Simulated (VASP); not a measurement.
Crystal: GaP.

```
Ga P
1.0
     3.84172    0.00000    0.00000
    -1.92086    3.32703    0.00000
     0.00000    0.00000    6.33293
Ga P
2 2
Cartesian
  0.0000 2.2180 0.0003
  1.9209 1.1090 3.1668
  0.0000 2.2180 2.3682
  1.9209 1.1090 5.5346
```

Measurements of this composition are mostly on another form, of space group No. 216.

Base run:

| Item | Value |
| --- | --- |
| Program | VASP 6.6.1 |
| Functional | revPBE |
| Potentials or basis | VASP PAW PBE potentials, release 64 (Ga_d, P) |
| Cutoff | 520 eV |
| k mesh | 8 × 8 × 4 |
| Occupations | fermi-dirac, width 0.05 eV |
| Spin | no spin polarisation |

Its results: band gap on the k mesh 1.43 eV, direct; pressure 3.9 GPa; largest force 0.003 eV/Å.

Task: The run is repeated on the same cell with these changes: functional from revPBE to AM05; further incar settings from ALGO = Normal; EDIFF = 1e-06; NBANDS = 26 to ALGO = Fast; EDIFF = 1e-06; NBANDS = 26. What comes out?

Result: Band gap on the k mesh 1.33 eV, direct; pressure -0.4 GPa; largest force 0.007 eV/Å.

Caveats: the PAW data sets were made with another functional, which shifts forces and pressure a little.

Wall-clock times with 4 atoms in the input: revPBE band structure, 2.5 min on one MPI rank of Intel Xeon Platinum 8559C (Emerald Rapids); AM05 band structure, 3.7 min on one MPI rank of Intel Xeon Platinum 8488C (Sapphire Rapids). Launch command: `mpirun -np 1 vasp_std > vasp.out`. Each time covers all that its run computed. The hosts were shared, so the times are rough.
